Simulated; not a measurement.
Calculated with an electronic-structure code: Cs$_{2}$TeI$_{6}$, settings compared

The command:

```bash
dft run input.yaml --threads 1 --pin off --max-ram 2560MiB --backend cpu --events-out ev --progress --plain --runs-dir out
```

The input file (plane waves):

```yaml
crystal:
  lattice:
    - [0.0, 5.885515, 5.885515]
    - [5.885515, 0.0, 5.885515]
    - [5.885515, 5.885515, 0.0]
  atoms:
    - { symbol: I, position: [0.75, 0.25, 0.25] }
    - { symbol: I, position: [0.25, 0.75, 0.25] }
    - { symbol: I, position: [0.25, 0.75, 0.75] }
    - { symbol: I, position: [0.75, 0.25, 0.75] }
    - { symbol: I, position: [0.25, 0.25, 0.75] }
    - { symbol: I, position: [0.75, 0.75, 0.25] }
    - { symbol: Cs, position: [0.25, 0.25, 0.25] }
    - { symbol: Cs, position: [0.75, 0.75, 0.75] }
    - { symbol: Te, position: [0.0, 0.0, 0.0] }
  symmetry: { tolerance: 0.0003 }
kpoints:
  mp_grid: { grid: [3, 3, 3], shift: [0, 0, 0] }
magnetization:
  spin_polarized: false
scf:
  occupations: { method: gaussian, width: 0.0667 }
hamiltonian:
  pseudopotentials: { kind: paw }
  xc: r2scan
basis:
  ecutwfc: 500
output:
  forces: true
  stress: true
  eigenvalues: true
  write_density: true
  write_potential: true
  elf: true
  volumetric_format: npy
```

Origin of the cell: a database entry, scaled a little.

Output of this run (shortened):

```
SCF iter   1: F=—  HF=-63543.326739 eV  Δρ=2.57e-3  dr2=5.88e-2  dr2_τ=6.84e-3  defer=12
SCF iter   2: F=—  HF=-63543.356198 eV  Δρ=1.30e-3  dr2=6.74e-3  dr2_τ=2.81e-4  defer=31
SCF iter   3: F=—  HF=-63543.355415 eV  Δρ=5.16e-4  dr2=1.03e-3  dr2_τ=7.42e-5  defer=31
SCF iter   4: F=—  HF=-63543.355629 eV  Δρ=1.44e-4  dr2=6.28e-5  dr2_τ=6.65e-6  defer=31
SCF iter   5: F=—  HF=-63543.355448 eV  Δρ=2.83e-5  dr2=3.16e-6  dr2_τ=1.02e-7  defer=31
SCF iter   6: F=—  HF=-63543.355449 eV  Δρ=8.60e-6  dr2=4.63e-7  dr2_τ=8.70e-9  defer=31
SCF iter   7: F=-63543.355449 eV  HF=-63543.355449 eV  Δρ=1.77e-6  dr2=1.47e-8  dr2_τ=5.32e-10
SCF 1 converged in 7 iterations: F = -63543.355449 eV  dr2 = 1.47e-8
SCF converged after 7 iterations
Free energy (F): -63543.355449 eV
Harris-Foulkes:  -63543.355449 eV  (|F-HF|=1.04e-8)
Internal energy: -63543.355449 eV  (E = F + TS)
E sigma→0 (E₀):  -63543.355449 eV
Fermi energy:    4.940712 eV
--- Per-component energies (eV) ---
  E_band       = -2902.265690
  E_kinetic    = 1595.141542
  E_local      = -15889.262990  (includes V_loc(G=0)·N_el)
  E_nonlocal   = -798.032672
  E_hartree    = 8167.774295
  E_xc         = -1165.495112
  E_vxc        = -1225.282343  (∫ρ·V_xc dr)
  E_paw        = -43901.841652  (= ΣΔE_a)
  E_vpaw       = -2990.093061  (= ΣTr[D̂ρ^β])
  E_aug_tail   = -0.000212  (compensation charges beyond the density's cutoff)
  E_vtau       = 69.715184  (kinetic-family band-sum trace: ∫τ·v_τ [+ j·A + Jᵃ·Aᵃ] dr)
  E_ewald      = -11552.461579
  E_core_change = 0.822932  (= ΣΔE_core)
  E_smearing   = -0.000000  (= −TS)
  Σ components = -63543.355449   (vs F -63543.355449, Δ=0.00e0)
--- Forces (eV/Å), atoms counted from 1 ---
  atom   1  I      0.047526    -0.000000     0.000000
  atom   2  I      0.000000     0.047526     0.000000
[… 2 lines left out …]
  atom   5  I     -0.000000     0.000000     0.047526
  atom   6  I      0.000000     0.000000    -0.047526
  atom   7  Cs    -0.000000    -0.000000     0.000000
  atom   8  Cs     0.000000     0.000000     0.000000
  atom   9  Te     0.000000    -0.000000    -0.000000
  max |Σ_I F_I| component: 2.77e-17 eV/Å
--- Stress (GPa, compression-positive) ---
        0.476085      -0.000000       0.000000
        0.000000       0.476085       0.000000
        0.000000      -0.000000       0.476085
  P = ⅓ Tr σ = 0.4761 GPa (4.761 kbar)
```

The same input was run again with these changes:

1. `scf.lower_state_search` default → "off"; `crystal.symmetry` { tolerance: 0.0003 } → { detect: false }
2. `basis.ecutwfc` 500 → "350 eV"
3. `crystal.symmetry` { tolerance: 0.0003 } → { detect: false }
4. `hamiltonian.pseudopotentials` { kind: paw } → { kind: nc, accuracy: standard }

```csv
run,end,SCF iterations,P (GPa),max force component (eV/Å),moment (μB),ΔE(σ→0) (meV/atom)
base,converged,7,0.48,0.048,–,0
1,converged,7,0.48,0.048,–,0.00
2,converged,7,0.48,0.048,–,5.21
3,converged,7,0.48,0.048,–,0.00
4,converged,9,0.08,0.017,–,–
```

Energies are compared only where functional, datasets, charge and starting cell are the same.

Not properties of the system: run 2 (too coarse or loose: `basis.ecutwfc` = "350 eV").

Caveats of the base run: no spin-orbit coupling, though heavy elements are present.

Run 2: the cutoff lies below the datasets' advice.
Run 4: the cutoff lies below the datasets' advice; the norm-conserving files were made for PBE, not for this functional.

Time of the base run: 31 s on 1 thread of Arm Neoverse V1 (shared host), peak memory 1.8 GiB, from the program's own first density.
